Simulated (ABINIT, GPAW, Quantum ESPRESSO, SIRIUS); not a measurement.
# One calculation of Ta2C, 4 ways

```
Ta C
1.0
     3.10590    0.00000    0.00000
    -1.55295    2.68979    0.00000
     0.00000    0.00000    4.94640
Ta C
2 1
Direct
  0.67865 0.34142 0.75177
  0.32986 0.66621 0.25917
  0.01100 0.99955 0.00600
```

Atoms were shifted at random by some hundredths of an Å from the given cell, which wasn't relaxed again for these runs.

Alike in all runs: task single point; functional PBEsol; k mesh 10 × 10 × 6; occupations fermi-dirac, width 0.05 eV; no spin polarisation; no spin-orbit coupling. Pressure is positive in compression and, in plane waves, holds the error of the finite cutoff.

```tsv
program and potentials	plane-wave cutoff (eV)	notes	band gap (eV)	pressure (GPa)	largest force (eV/Å)	energy over the undisturbed cell (meV/atom)
GPAW, PAW data sets generated for this functional	800	-	no gap	-3.05	0.551	4.67
Quantum ESPRESSO, GBRV 1.5 PBEsol	762	-	?	?	?	?
ABINIT, PseudoDojo NC SR PBEsol v0.4.1 standard	1116	-	no gap	-3.48	0.541	-
SIRIUS, PseudoDojo 0.4.1 PBEsol standard (scalar relativistic)	1127	-	no gap	-3.48	0.541	-
```

Problem. Estimate from the other rows what the run with Quantum ESPRESSO, GBRV 1.5 PBEsol gave.

Solution. No band gap; pressure -3.49 GPa; largest force 0.549 eV/Å; energy over the undisturbed cell 4.75 meV/atom. The other rows, which needn't bracket it: pressure -3.48 to -3.05; largest force 0.541 to 0.551; energy over the undisturbed cell 4.67.

Wall-clock times with 3 atoms in the input: PBEsol single point in Quantum ESPRESSO, 2 min on 2 MPI ranks. Each time covers all that its run computed. The hosts were shared, so the times are rough. The version of Quantum ESPRESSO was 7.5.
